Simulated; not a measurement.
## One input, then a changed one: TiS$_{2}$

First run: DFT, r2SCAN, all-electron LAPW, scalar-relativistic.

Command: `dft run input.yaml --threads 1 --pin off --max-ram 3072MiB --backend cpu --events-out ev --progress --plain --runs-dir out` It took 100 s on 1 thread of Arm Neoverse V2, on a shared host, peak memory 0.7 GiB.

```yaml
crystal:
  lattice:
    - [3.412, 0.0, 0.0]
    - [-1.706, 2.9548786777, 0.0]
    - [0.0, 0.0, 5.695]
  atoms:
    - { symbol: Ti, position: [-0.02, -0.01, 0.0075] }
    - { symbol: S, position: [0.3533333333, 0.6766666667, 0.2425] }
    - { symbol: S, position: [0.6666666667, 0.3333333333, 0.75] }
kpoints:
  mp_grid: { grid: [10, 10, 6] }
scf:
  occupations: { method: fermi_dirac, width: 0.05 }
hamiltonian:
  xc: r2scan
  pseudopotentials: { kind: all_electron, lapw: { basis_error: 0.001 } }
output:
  forces: true
  stress: true
  eigenvalues: true
  populations: true
```

The cell is entry 1537865 of the Crystallography Open Database, unrelaxed.

This run: one bond, the shortest of the undistorted cell, set to 2.285 Å.

It converges in 10 SCF iterations at a pressure of 1.69 GPa, largest force 1.129 eV/Å.

A second input differs as follows:

```diff
   occupations: { method: fermi_dirac, width: 0.05 }
+  max_iter: 75
 hamiltonian:
   xc: r2scan
-  pseudopotentials: { kind: all_electron, lapw: { basis_error: 0.001 } }
+  PSEUDOPOTENTIALS: { kind: all_electron, lapw: { basis_error: 0.001 } }
 output:
```

Q: What is wrong with it, and what does the program do?

A: The change was made to test a misspelt key. The run is refused before any iteration. The log ends:
```
Error: YAML parse error: error: line 17 column 3: unknown field `PSEUDOPOTENTIALS`, expected one of xc, dispersion, noncollinear_xc, pseudopotentials, hubbard, deformation_potential_offset, integrals
  --> <input>:17:3
   |
15 | hamiltonian:
16 |   xc: r2scan
17 |   PSEUDOPOTENTIALS: { kind: all_electron, lapw: { basis_error: 0.00…
   |   ^ unknown field `PSEUDOPOTENTIALS`, expected one of xc, dispersion, noncollinear_xc, pseudopotentials, hubbard, deformation_potential_offset, integrals
18 | output:
19 |   forces: true
   |
```
